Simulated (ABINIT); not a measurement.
# ZrS (Fm-3m) in ABINIT: settings compared

The runs below take ZrS through band structure, with PW91, r2SCAN.

All numbers are computed with ABINIT 10.8.3 (patched build); they aren't measurements. Logs are shortened: lines on timing, memory, paths and dates and some standing lists are left out, and cuts for length are marked. The log counts tension as positive stress, the text compression.

## (1) The structure

It takes space group Fm-3m (No. 225, cubic). The conventional cell has a = 5.250 Å, b = 5.250 Å, c = 5.250 Å, α = 90.00°, β = 90.00°, γ = 90.00°. Zr (site symmetry m-3m) is surrounded by 6 S at 2.62 Å. Around S (site symmetry m-3m) lie 6 Zr at 2.62 Å.

## (2) Band structure, PW91, spin-orbit coupling, no magnetisation

The input, run.abi:

```
ndtset 2

pp_dirpath "./"
pseudos "Zr.GGA_PBE-JTH.xml, S.GGA_PBE-JTH.xml"

acell 3*1.0
rprim
     0.0000000000     4.9605310771     4.9605310771
     4.9605310771     0.0000000000     4.9605310771
     4.9605310771     4.9605310771     0.0000000000
ntypat 2
znucl 40 16
natom 2
typat 1 2
xred
     0.0000000000     0.0000000000     0.0000000000
     0.5000000000     0.5000000000     0.5000000000

ecut 20.0
pawecutdg 40.0

ixc -109134

occopt 3
tsmear 0.05 eV

nspinor 2
nspden 1
pawspnorb 1

nstep 100

iomode 3
prtwf 0
prteig 0
prtebands 0
enunit 1
prtden1 1

kptopt1 4
ngkpt1 9 9 9
nshiftk1 1
shiftk1 0.0 0.0 0.0
nband1 26
tolvrs1 1.0e-9

iscf2 -2
getden2 1
nband2 38
nbdbuf2 8
tolwfr2 1.0e-11
kptopt2 -9
ndivsm2 8
prteig2 1
kptbounds2
     0.0000000000     0.0000000000     0.0000000000
     0.5000000000     0.0000000000     0.5000000000
     0.5000000000     0.2500000000     0.7500000000
     0.3750000000     0.3750000000     0.7500000000
     0.0000000000     0.0000000000     0.0000000000
     0.5000000000     0.5000000000     0.5000000000
     0.6250000000     0.2500000000     0.6250000000
     0.5000000000     0.2500000000     0.7500000000
     0.5000000000     0.5000000000     0.5000000000
     0.3750000000     0.3750000000     0.7500000000
```

Potentials or basis: JTH PAW PBE v2.0.

On the command line:

```
$ abinit run.abi > log 2>&1
```

run.abo:

```text
.Version 10.8.3 of ABINIT
 DATASET    1 : space group F4 3 2 (#209); Bravais cF (face-center cubic)
================================================================================
 Values of the parameters that define the memory need for DATASET  1.
     intxc =       0    ionmov =       0      iscf =      17    lmnmax =      18
     lnmax =       6     mgfft =      30  mpssoang =       3    mqgrid =    3001
     natom =       2  nloc_mem =       2    nspden =       1   nspinor =       2
    nsppol =       1      nsym =      24    n1xccc =       1    ntypat =       2
    occopt =       3   xclevel =       2
       mpw =        1053          nfft =       27000          nkpt =          39
 PAW method is used; the additional fine FFT grid is defined by:
   mgfftf=        40    nfftf =     64000
================================================================================
================================================================================

 DATASET    2 : space group F4 3 2 (#209); Bravais cF (face-center cubic)
================================================================================
 Values of the parameters that define the memory need for DATASET  2.
     intxc =       0    ionmov =       0      iscf =      -2    lmnmax =      18
     lnmax =       6     mgfft =      30  mpssoang =       3    mqgrid =    3001
     natom =       2  nloc_mem =       2    nspden =       1   nspinor =       2
    nsppol =       1      nsym =      24    n1xccc =       1    ntypat =       2
    occopt =       3   xclevel =       2
       mpw =        1056          nfft =       27000          nkpt =         139
 PAW method is used; the additional fine FFT grid is defined by:
   mgfftf=        40    nfftf =     64000
================================================================================
================================================================================

--------------------------------------------------------------------------------
------------- Echo of variables that govern the present computation ------------
--------------------------------------------------------------------------------
 -outvars: echo values of preprocessed input variables --------
            acell      1.0000000000E+00  1.0000000000E+00  1.0000000000E+00 Bohr
              amu      9.12240000E+01  3.20660000E+01
             ecut      2.00000000E+01 Hartree
           enunit           1
           getden1          0
           getden2          1
             iscf1         17
             iscf2         -2
[... 2118 lines left out ...]

 Integrated electronic density in atomic spheres:
 ------------------------------------------------
 Atom  Sphere_radius  Integrated_density
    1        2.22030          9.06327769
    2        1.90380          3.69128657

================================================================================

 ----iterations are completed or convergence reached----

 Mean square residual over all n,k,spin=   47.907E-13; max=  99.962E-13
 reduced coordinates (array xred) for    2 atoms
       0.000000000000      0.000000000000      0.000000000000
       0.500000000000      0.500000000000      0.500000000000

 cartesian coordinates (angstrom) at end:
    1      0.00000000000000     0.00000000000000     0.00000000000000
    2      2.62499999819660     2.62499999819660     2.62499999819660
 length scales=  1.000000000000  1.000000000000  1.000000000000 bohr
              =  0.529177210544  0.529177210544  0.529177210544 angstroms
 Eigenvalues (   eV  ) for nkpt= 139  k points:
 kpt#   1, nband= 38, wtk=  1.00000, kpt=  0.0000  0.0000  0.0000 (reduced coord)
 -37.62979  -37.62979  -16.75154  -16.75154  -15.02122  -15.02122  -15.02122  -15.02122
  -3.43856   -3.43856    8.77869    8.77869    8.91480    8.91480    8.91480    8.91480
  11.06804   11.06804   11.06804   11.06804   11.12791   11.12791   11.76491   11.76491
  11.76491   11.76491   14.28736   14.28736   19.71601   19.71601   24.52063   24.52063
  24.52063   24.52063   24.60017   24.60017   28.60783   28.67465
 kpt#   2, nband= 38, wtk=  1.00000, kpt=  0.0217  0.0000  0.0217 (reduced coord)
 -37.62964  -37.62964  -16.75228  -16.75228  -15.02257  -15.02257  -15.02175  -15.02175
  -3.43057   -3.43057    8.73145    8.73145    8.85734    8.85734    8.89605    8.89605
  11.06414   11.06414   11.10341   11.10341   11.15330   11.15330   11.76924   11.76924
  11.84445   11.84445   14.32615   14.32615   19.74323   19.74323   24.45527   24.45527
  24.49021   24.49021   24.57649   24.57649   28.22180   28.32147
 kpt#   3, nband= 38, wtk=  1.00000, kpt=  0.0435  0.0000  0.0435 (reduced coord)
 -37.62915  -37.62915  -16.75438  -16.75438  -15.02655  -15.02655  -15.02332  -15.02332
  -3.40688   -3.40688    8.53977    8.53977    8.76842    8.76842    8.84366    8.84366
  11.03008   11.03008   11.20558   11.20558   11.24935   11.24935   11.78318   11.78318
  12.05119   12.05119   14.44606   14.44606   19.82399   19.82399   24.27825   24.27825
[... 803 lines left out ...]
  15.41587   15.41587   17.77891   17.77891   19.50813   19.50813   20.70130   20.70130
  22.19747   22.19747   23.62966   23.62967   25.34042   25.34122
 kpt# 138, nband= 38, wtk=  1.00000, kpt=  0.3839  0.3839  0.7321 (reduced coord)
 -37.59700  -37.59700  -16.89036  -16.89036  -15.24161  -15.24161  -15.14566  -15.14566
  -2.29703   -2.29703    5.96619    5.96619    6.34141    6.34141    7.05506    7.05506
  11.18477   11.18477   14.09001   14.09001   14.29594   14.29594   14.82981   14.82981
  15.17655   15.17655   17.68422   17.68422   19.64543   19.64543   20.79214   20.79214
  22.58031   22.58031   23.59175   23.59176   25.38068   25.38177
 kpt# 139, nband= 38, wtk=  1.00000, kpt=  0.3750  0.3750  0.7500 (reduced coord)
 -37.59674  -37.59674  -16.89095  -16.89095  -15.24095  -15.24095  -15.14787  -15.14787
  -2.32770   -2.32770    6.12256    6.12256    6.30730    6.30730    7.12788    7.12788
  10.98136   10.98136   14.16708   14.16708   14.37633   14.37633   14.84456   14.84456
  14.93750   14.93750   17.51519   17.51519   19.74168   19.74168   20.96568   20.96568
  22.79312   22.79312   23.69050   23.69050   25.42512   25.42812

== END DATASET(S) ==============================================================
================================================================================

 -outvars: echo values of variables after computation  --------
            acell      1.0000000000E+00  1.0000000000E+00  1.0000000000E+00 Bohr
           etotal1    -5.8015173248E+01
            fcart1    -0.0000000000E+00 -0.0000000000E+00 -0.0000000000E+00
                      -0.0000000000E+00 -0.0000000000E+00 -0.0000000000E+00
            rprim      0.0000000000E+00  4.9605310771E+00  4.9605310771E+00
                       4.9605310771E+00  0.0000000000E+00  4.9605310771E+00
                       4.9605310771E+00  4.9605310771E+00  0.0000000000E+00
           strten1     5.8659536941E-05  5.8659536941E-05  5.8659536941E-05
                       0.0000000000E+00  0.0000000000E+00  0.0000000000E+00
           xangst      0.0000000000E+00  0.0000000000E+00  0.0000000000E+00
                       2.6249999982E+00  2.6249999982E+00  2.6249999982E+00
             xred      0.0000000000E+00  0.0000000000E+00  0.0000000000E+00
                       5.0000000000E-01  5.0000000000E-01  5.0000000000E-01
 Calculation completed.
```

It took 2.9 min on 1 thread of AMD EPYC 9R14 (Zen 4), shared host; peak memory 0.26 GiB.

Results:

- Free energy: -1578.6733 eV
- Pressure: -1.7 GPa
- Band gap on the k mesh: none (metal or under the smearing width)
- Valence electrons inside the program's atomic spheres: Zr 9.06; S 3.69

Levels at the corners of the path, in eV from the Fermi level:
| point | band 15 | band 16 | band 17 | band 18 | band 19 | band 20 | band 21 | band 22 |
| --- | --- | --- | --- | --- | --- | --- | --- | --- |
| Γ | -3.47 | -3.47 | -1.32 | -1.32 | -1.32 | -1.32 | -1.26 | -1.26 |
| X | -4.38 | -4.38 | -3.35 | -3.35 | 0.55 | 0.55 | 2.33 | 2.33 |
| W | -5.83 | -5.83 | 0.05 | 0.05 | 0.10 | 0.10 | 1.82 | 1.82 |
| K | -5.26 | -5.26 | -1.40 | -1.40 | 1.78 | 1.78 | 1.99 | 1.99 |
| Γ | -3.47 | -3.47 | -1.32 | -1.32 | -1.32 | -1.32 | -1.26 | -1.26 |
| L | -5.91 | -5.91 | 1.48 | 1.48 | 1.49 | 1.49 | 1.81 | 1.81 |
| U | -5.26 | -5.26 | -1.40 | -1.40 | 1.78 | 1.78 | 1.99 | 1.99 |
| W | -5.83 | -5.83 | 0.05 | 0.05 | 0.10 | 0.10 | 1.82 | 1.82 |
| L | -5.91 | -5.91 | 1.48 | 1.48 | 1.49 | 1.49 | 1.81 | 1.81 |
| K | -5.26 | -5.26 | -1.40 | -1.40 | 1.78 | 1.78 | 1.99 | 1.99 |

Caveat: the PAW data sets were made with another functional, which shifts forces and pressure a little.

## (3) Band structure, r2SCAN

The input, run.abi:

```
# Datasets: ground state, then fixed potential
ndtset 2

# Pseudopotentials
pp_dirpath "./"
pseudos "Zr.GGA_PBE-JTH.xml, S.GGA_PBE-JTH.xml"

# Structure
acell 3*1.0 Angstrom
rprim
     0.0000000000     2.6250000000     2.6250000000
     2.6250000000     0.0000000000     2.6250000000
     2.6250000000     2.6250000000     0.0000000000
ntypat 2
znucl 40 16
natom 2
typat 1 2
xred
     0.0000000000     0.0000000000     0.0000000000
     0.5000000000     0.5000000000     0.5000000000

# Plane-wave basis
ecut 24.0
pawecutdg 46.0

# Exchange and correlation
ixc -497498
usekden 1
pawxcdev 0

# Bands and occupations
occopt 3
tsmear 0.05 eV

# SCF cycle
nstep 100

# Output
iomode 3
prtwf 0
prteig 0
prtebands 0
enunit 1
prtden1 1
prtkden1 1

# Dataset 1
kptopt1 1
ngkpt1 9 9 9
nshiftk1 1
shiftk1 0.0 0.0 0.0
nband1 13
tolvrs1 1.0e-7

# Dataset 2: bands along G-X-W-K-G-L-U-W-L-K
iscf2 -2
getden2 1
getkden2 1
nband2 19
nbdbuf2 4
tolwfr2 1.0e-11
kptopt2 -9
ndivsm2 6
prteig2 1
prtvol2 -3
kptbounds2
     0.0000000000     0.0000000000     0.0000000000
     0.5000000000     0.0000000000     0.5000000000
     0.5000000000     0.2500000000     0.7500000000
     0.3750000000     0.3750000000     0.7500000000
     0.0000000000     0.0000000000     0.0000000000
     0.5000000000     0.5000000000     0.5000000000
     0.6250000000     0.2500000000     0.6250000000
     0.5000000000     0.2500000000     0.7500000000
     0.5000000000     0.5000000000     0.5000000000
     0.3750000000     0.3750000000     0.7500000000
```

Potentials or basis: JTH PAW PBE v2.0.

On the command line:

```
$ abinit run.abi > log 2>&1
```

Run time: 2.2 min. Hardware: 1 thread of AMD EPYC 9R14 (Zen 4), shared host; peak memory 0.16 GiB.

Results (log left out):

| Quantity | Value |
| --- | --- |
| Free energy | -1152.9415 eV |
| Pressure | -2.1 GPa |
| Band gap on the k mesh | none (metal or under the smearing width) |
| Valence electrons inside the program's atomic spheres | Zr 9.05; S 3.68 |

Levels at the corners of the path, in eV from the Fermi level:
| point | band 7 | band 8 | band 9 | band 10 | band 11 | band 12 |
| --- | --- | --- | --- | --- | --- | --- |
| Γ | -3.93 | -3.93 | -1.37 | -1.37 | -1.37 | -0.62 |
| X | -4.90 | -4.90 | -3.47 | 0.59 | 2.43 | 2.43 |
| W | -6.33 | -6.33 | 0.05 | 0.05 | 1.98 | 2.44 |
| K | -6.56 | -5.71 | -1.47 | 1.84 | 2.05 | 2.63 |
| Γ | -3.93 | -3.93 | -1.37 | -1.37 | -1.37 | -0.62 |
| L | -6.38 | -6.38 | 1.54 | 1.54 | 1.89 | 2.14 |
| U | -6.56 | -5.71 | -1.47 | 1.84 | 2.05 | 2.63 |
| W | -6.33 | -6.33 | 0.05 | 0.05 | 1.98 | 2.44 |
| L | -6.38 | -6.38 | 1.54 | 1.54 | 1.89 | 2.14 |
| K | -6.56 | -5.71 | -1.47 | 1.84 | 2.05 | 2.63 |

Caveat: totals of a meta-GGA on PAW files have another zero than those of a GGA; the PAW data sets were made with another functional, which shifts forces and pressure a little.
